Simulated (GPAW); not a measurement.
# Na2Te (Fm-3m) in GPAW: single point with PBE0

Aim: the single point of Na2Te with PBE0.

All numbers are computed with GPAW 26.7.0; they aren't measurements. Logs are shortened: lines on timing, memory, paths and dates and some standing lists are left out, and cuts for length are marked. The log counts tension as positive stress, the text compression.

## Step 1: The structure

It takes space group Fm-3m (No. 225, cubic). Conventional cell: a = 7.314 Å, b = 7.314 Å, c = 7.314 Å, α = 90.00°, β = 90.00°, γ = 90.00°. Around Te (site symmetry m-3m) lie 8 Na at 3.17 Å. Na (site symmetry -43m) is surrounded by 4 Te at 3.17 Å.

## Step 2: Single point, PBE0

run.py

```python
from ase import Atoms
from ase.dft.bandgap import bandgap
from ase.io import write
from ase.parallel import parprint
from gpaw import GPAW, PW

atoms = Atoms(['Te', 'Na', 'Na'],
              cell=[[0.0, 3.657, 3.657],
                    [3.657, 0.0, 3.657],
                    [3.657, 3.657, 0.0]],
              scaled_positions=[[0.0, 0.0, 0.0],
                                [0.75, 0.75, 0.75],
                                [0.25, 0.25, 0.25]],
              pbc=True)

calc = GPAW(mode=PW(600),
            xc='PBE0',
            kpts={'size': (4, 4, 4), 'gamma': True},
            occupations={'name': 'fermi-dirac', 'width': 0.05},
            nbands=16,
            convergence={'density': 1e-05, 'energy': 1e-05},
            maxiter=60,
            txt='gpaw.txt')
atoms.calc = calc
energy = atoms.get_potential_energy()
forces = atoms.get_forces()
calc.write('gs.gpw')
write('result.traj', atoms)
parprint(f'Energy: {energy:.6f} eV')
parprint('Forces (eV/A):')
parprint(forces.round(4))
parprint('Fermi level:', round(calc.get_fermi_level(), 4), 'eV')
parprint(f'Gap: {bandgap(calc)[0]:.4f} eV, direct: {bandgap(calc, direct=True)[0]:.4f} eV')
```

Potentials or basis: GPAW PAW data sets (gpaw-data 1.2.1), pw.

Started as:

```
OMP_NUM_THREADS=1 mpirun -n 8 gpaw python run.py
```

gpaw.txt:

```text
__  _  _
 | _ |_)|_||  |
 |__||  | ||/\| - 26.7.0

Input parameters:
  mode=PW(ecut=600.0),
  convergence={'density': 1e-05, 'energy': 1e-05},
  kpts=MonkhorstPack(size=(4, 4, 4), gamma=True),
  maxiter=60,
  nbands=16,
  occupations=Occupations(name='fermi-dirac', width=0.05),
  xc=XC(name='PBE0')

Diagonalizing LCAO Hamiltonian
Converting LCAO to pw mode

                        Na

             Na

       Te

Atoms  # Å, Bohr magnetons
|   | symbol |        x |        y |        z |    initial magnetic moments |
|---|--------|----------|----------|----------|-----------------------------|
| 0 |     Te | 0.000000 | 0.000000 | 0.000000 | ( 0.0000,  0.0000,  0.0000) |
| 1 |     Na | 5.485500 | 5.485500 | 5.485500 | ( 0.0000,  0.0000,  0.0000) |
| 2 |     Na | 1.828500 | 1.828500 | 1.828500 | ( 0.0000,  0.0000,  0.0000) |

Unit cell  # Å
| periodic |        x |        y |        z |  lengths |    angles |
|----------|----------|----------|----------|----------|-----------|
|      yes | 0.000000 | 3.657000 | 3.657000 | 5.171779 | 60.000000 |
|      yes | 3.657000 | 0.000000 | 3.657000 | 5.171779 | 60.000000 |
|      yes | 3.657000 | 3.657000 | 0.000000 | 5.171779 | 60.000000 |

Number of symmetries: 48
Symmetry operations  # r_c * U_cc + t_c -> r_c
|    | kind |            matrix            |
|----|------|------------------------------|
|  0 |  σ   |  1, 0, 0,  1, 0,-1,  1,-1, 0 |
|  1 |  C2  |  1, 0, 0,  1,-1, 0,  1, 0,-1 |
|  2 |  E   |  1, 0, 0,  0, 1, 0,  0, 0, 1 |
|  3 |  σ   |  1, 0, 0,  0, 0, 1,  0, 1, 0 |
|  4 |  C4  |  1, 0,-1,  1, 0, 0,  1,-1, 0 |
|  5 |  S6  |  1, 0,-1,  1,-1, 0,  1, 0, 0 |
|  6 |  σ   |  1, 0,-1,  0, 1,-1,  0, 0,-1 |
|  7 |  C3  |  1, 0,-1,  0, 0,-1,  0, 1,-1 |
|  8 |  S6  |  1,-1, 0,  1, 0, 0,  1, 0,-1 |
|  9 |  C4  |  1,-1, 0,  1, 0,-1,  1, 0, 0 |
| 10 |  C3  |  1,-1, 0,  0,-1, 1,  0,-1, 0 |
| 11 |  σ   |  1,-1, 0,  0,-1, 0,  0,-1, 1 |
| 12 |  σ   |  0, 1, 0,  1, 0, 0,  0, 0, 1 |
| 13 |  C4  |  0, 1, 0,  0, 1,-1, -1, 1, 0 |
| 14 |  C3  |  0, 1, 0,  0, 0, 1,  1, 0, 0 |
| 15 |  S6  |  0, 1, 0, -1, 1, 0,  0, 1,-1 |
| 16 |  C2  |  0, 1,-1,  1, 0,-1,  0, 0,-1 |
| 17 |  σ   |  0, 1,-1,  0, 1, 0, -1, 1, 0 |
| 18 |  S4  |  0, 1,-1,  0, 0,-1,  1, 0,-1 |
| 19 |  C4  |  0, 1,-1, -1, 1, 0,  0, 1, 0 |
| 20 |  C3  |  0, 0, 1,  1, 0, 0,  0, 1, 0 |
| 21 |  σ   |  0, 0, 1,  0, 1, 0,  1, 0, 0 |
| 22 |  S6  |  0, 0, 1,  0,-1, 1, -1, 0, 1 |
| 23 |  C4  |  0, 0, 1, -1, 0, 1,  0,-1, 1 |
| 24 |  S4  |  0, 0,-1,  1, 0,-1,  0, 1,-1 |
| 25 |  C3  |  0, 0,-1,  0, 1,-1,  1, 0,-1 |
| 26 |  C2  |  0, 0,-1,  0,-1, 0, -1, 0, 0 |
| 27 |  S6  |  0, 0,-1, -1, 0, 0,  0,-1, 0 |
| 28 |  S4  |  0,-1, 1,  1,-1, 0,  0,-1, 0 |
| 29 |  C4  |  0,-1, 1,  0, 0, 1, -1, 0, 1 |
| 30 |  C2  |  0,-1, 1,  0,-1, 0,  1,-1, 0 |
| 31 |  σ   |  0,-1, 1, -1, 0, 1,  0, 0, 1 |
| 32 |  C3  |  0,-1, 0,  1,-1, 0,  0,-1, 1 |
| 33 |  S6  |  0,-1, 0,  0, 0,-1, -1, 0, 0 |
| 34 |  S4  |  0,-1, 0,  0,-1, 1,  1,-1, 0 |
| 35 |  C2  |  0,-1, 0, -1, 0, 0,  0, 0,-1 |
| 36 |  C2  | -1, 1, 0,  0, 1, 0,  0, 1,-1 |
| 37 |  S6  | -1, 1, 0,  0, 1,-1,  0, 1, 0 |
| 38 |  S4  | -1, 1, 0, -1, 0, 1, -1, 0, 0 |
| 39 |  C3  | -1, 1, 0, -1, 0, 0, -1, 0, 1 |
| 40 |  S6  | -1, 0, 1,  0, 0, 1,  0,-1, 1 |
| 41 |  C2  | -1, 0, 1,  0,-1, 1,  0, 0, 1 |
| 42 |  C3  | -1, 0, 1, -1, 1, 0, -1, 0, 0 |
| 43 |  S4  | -1, 0, 1, -1, 0, 0, -1, 1, 0 |
| 44 |  C2  | -1, 0, 0,  0, 0,-1,  0,-1, 0 |
| 45 |  i   | -1, 0, 0,  0,-1, 0,  0, 0,-1 |
| 46 |  σ   | -1, 0, 0, -1, 1, 0, -1, 0, 1 |
| 47 |  C2  | -1, 0, 0, -1, 0, 1, -1, 1, 0 |

BZ-sampling:
  Number of BZ points: 64
  Number of IBZ points: 8

  Monkhorst-Pack size: [4, 4, 4]
  Monkhorst-Pack shift: [0.125, 0.125, 0.125]

K-points  # in reciprocal-cell coordinates
|   |                                coordinates |     weight |
|---|--------------------------------------------|------------|
| 0 | (  0.00000000,   0.00000000,   0.00000000) | 0.01562500 |
| 1 | (  0.25000000,   0.25000000,   0.00000000) | 0.09375000 |
| 2 | (  0.25000000,   0.25000000,   0.25000000) | 0.12500000 |
| 3 | (  0.50000000,   0.25000000,  -0.25000000) | 0.09375000 |
| 4 | (  0.50000000,   0.25000000,   0.25000000) | 0.18750000 |
| 5 | (  0.50000000,   0.50000000,   0.00000000) | 0.04687500 |
| 6 | (  0.50000000,   0.50000000,   0.25000000) | 0.37500000 |
| 7 | (  0.50000000,   0.50000000,   0.50000000) | 0.06250000 |

Plane wave coefficients: 3287
Cutoff: 600.0 eV

Spin-components: 1 (collinear spins)
Bands:           16
Projectors:      15
Spin-degeneracy: 2
Datatype:        complex128

Parallelization:
  kpt:    8
  domain: 1
  band:   1

Density:
  Valence electrons: 20.0
  Components: 1
  Grid points: [30 30 30]
  Charge: 0.0  # |e|

Potential:
  Grid points: [30 30 30]

species:
  Te:
    name:    Tellurium
    Z:       52.0
    valence: 6
    core:    46
    charge:  0.0  # [|e|]
    compensation charges:
      type: gauss
      rc: 0.36  # [Å]
      lmax: 2
    cutoffs:
      filter: 2.09  # [Å]
      core: 3.17  # [Å]
    projectors
    | kind |    occ | energy [eV] | rcut [Å] |
    |------|--------|-------------|----------|
    |   5s |  2.000 |     -15.089 |    1.180 |
    |   5p |  4.000 |      -5.955 |    1.196 |
    |    s |        |      12.123 |    1.180 |
    |    p |        |      21.256 |    1.196 |
    |    d |        |       0.000 |    1.238 |

    Using partial waves for Te as LCAO basis

  Na:
    name:    Sodium
    Z:       11.0
    valence: 7
    core:    4
    charge:  0.0  # [|e|]
    compensation charges:
      type: gauss
      rc: 0.37  # [Å]
      lmax: 2
    cutoffs:
      filter: 2.17  # [Å]
      core: 2.59  # [Å]
    projectors
    | kind |    occ | energy [eV] | rcut [Å] |
    |------|--------|-------------|----------|
    |   3s |  1.000 |      -2.744 |    1.201 |
    |   2p |  6.000 |     -28.672 |    1.217 |
    |   3p |  0.000 |      -0.743 |    1.217 |
    |    s |        |      24.468 |    1.201 |
    |    d |        |       0.000 |    1.238 |

    Using partial waves for Na as LCAO basis

Reference energy: -193627.904429  # eV

eigensolver:
  PPCG
  Converge bands: occupied
  niter=2

density mixing:
  MSR1-Mixer
  Pratt-step length: 0.05
  Maximum mixing coefficient: 0.75
  Old densities: 10
  SVD Regularization: 0.005
  Good broyden scale: 1.0
  Trust region scale: 1.0
  Backstep threshold: 4.0
  History deletion threshold: 6.0
  Fourier metric: weight=20.0, sigma=0.015

occupation numbers:
  Fermi-Dirac:
    width: 0.0500  # eV

poisson solver:
  ecut: 4800.0  # eV

xc functional:
  name: HYB_GGA_XC_PBEH with 2 nearest neighbor stencil

convergence criteria:
- Maximum integral of absolute [dens]ity change: 1e-05 electrons / valence electron
- Maximum [total energy] change in last 3 cyles: 1e-05 eV / valence electron
- Maximum integral of absolute [eigenst]ate change: 4e-08 eV^2 / valence electron
maximum number of iterations: 60

IBZ(<points: 8, symmetries: 48>)
Occupied bands: 10
SCF iterations
|iter     | |      energy | eigst |  dens |
|---------|-|-------------|-------|-------|
|iter:   1| |-1382.168501 | -0.10 |       |
|iter:   2| |  -13.026157 | -0.57 | -0.91 |
|iter:   3| |  -13.216268 | -1.76 | -1.16 |
|iter:   4| |  -13.168349 | -2.60 | -1.26 |
|iter:   5| |  -13.162648 | -2.90 | -1.42 |
|iter:   6| |  -13.176309 | -3.31 | -1.64 |
|iter:   7| |  -13.166122 | -3.50 | -1.86 |
|iter:   8| |  -13.164426 | -4.25 | -2.09 |
|iter:   9| |  -13.163891 | -5.18 | -2.23 |
|iter:  10| |  -13.161762 | -4.47 | -2.30 |
|iter:  11| |  -13.161628 | -5.40 | -2.63 |
|iter:  12| |  -13.161277 | -5.04 | -2.76 |
|iter:  13| |  -13.161270 | -5.46 | -3.20 |
|iter:  14| |  -13.161274c| -6.54 | -3.92 |
|iter:  15| |  -13.161273c| -7.82c| -4.25 |
|iter:  16| |  -13.161273c| -8.54c| -4.91 |
|iter:  17| |  -13.161273c|-10.16c| -5.35c|

Converged in 17 steps
Energy contributions relative to reference atoms: (reference = -193627.904429)

Energy contributions:
  Kinetic:          11.417231
  Coulomb:         -10.011205
  Zero:             -0.308714
  External:          0.000000
  Xc:             1356.627791
  Entropy:          -0.000000
  Spinorbit:         0.000000
  Hybrid_Xc_Cc:     -1272.043248
  Hybrid_Xc_Vc:       -29.545963
  Hybrid_Xc_Vv:       -69.297165
  ----------------------------
  Free energy:     -13.161273
  Extrapolated:    -13.161273

dipole moment: (-30.925306, -30.925306, -30.925306)  # |e|*Ang

Fermi level: 0.842
Eigenvalues  # (at kpt = [0.000, 0.000, 0.000])
| band index |      eig [eV] | occ [0-2] |
|------------|---------------|-----------|
|          0 |       -25.847 |     2.000 |
|        ... |               |           |
|          2 |       -25.847 |     2.000 |
|          3 |       -25.830 |     2.000 |
|          4 |       -25.830 |     2.000 |
|          5 |       -25.830 |     2.000 |
|          6 |       -10.380 |     2.000 |
|          7 |        -0.336 |     2.000 |
|          8 |        -0.336 |     2.000 |
|          9 |        -0.336 |     2.000 |
|         10 |         3.146 |     0.000 |
|         11 |         6.978 |     0.000 |
|         12 |         6.978 |     0.000 |
|         13 |         6.978 |     0.000 |
|         14 |         8.877 |     0.000 |
|         15 |         8.878 |     0.000 |

Gap: 3.482 eV
Transition (v -> c):
  (s=0, k=0, n=9, [0.00, 0.00, 0.00]) -> (s=0, k=0, n=10, [0.00, 0.00, 0.00])
No difference between direct/indirect transitions

Forces  # eV/Ang
|        x |        y |        z |
|----------|----------|----------|
|  0.00000 |  0.00000 |  0.00000 |  # Te   0
| -0.00000 | -0.00000 | -0.00000 |  # Na   1
| -0.00000 |  0.00000 | -0.00000 |  # Na   2

# Writing to gs.gpw (mode='')
```

Wall time 15 min (8 MPI ranks of Arm Neoverse V2, shared host); peak memory 0.25 GiB.

What came out:

```yaml
Free_energy: -13.1613 eV
Band_gap_on_the_k_mesh: 3.48 eV, direct
```

Levels at points of the mesh, in eV from the valence-band top:
| k point | band 8 | band 9 | band 10 | band 11 | band 12 |
| --- | --- | --- | --- | --- | --- |
| (0.00, 0.00, 0.00) | 0.00 | 0.00 | 0.00 | 3.48 | 7.31 |
| (0.50, 0.50, 0.00) | -1.81 | -0.66 | -0.66 | 4.42 | 5.66 |
| (0.50, 0.50, 0.50) | -1.97 | -0.22 | -0.22 | 4.99 | 7.01 |

Caveat: exact exchange converges slowly with the k mesh, and this mesh is small; the PAW data sets were made with another functional, which shifts forces and pressure a little; spin-orbit coupling is left out, which moves the levels of the heavy elements.
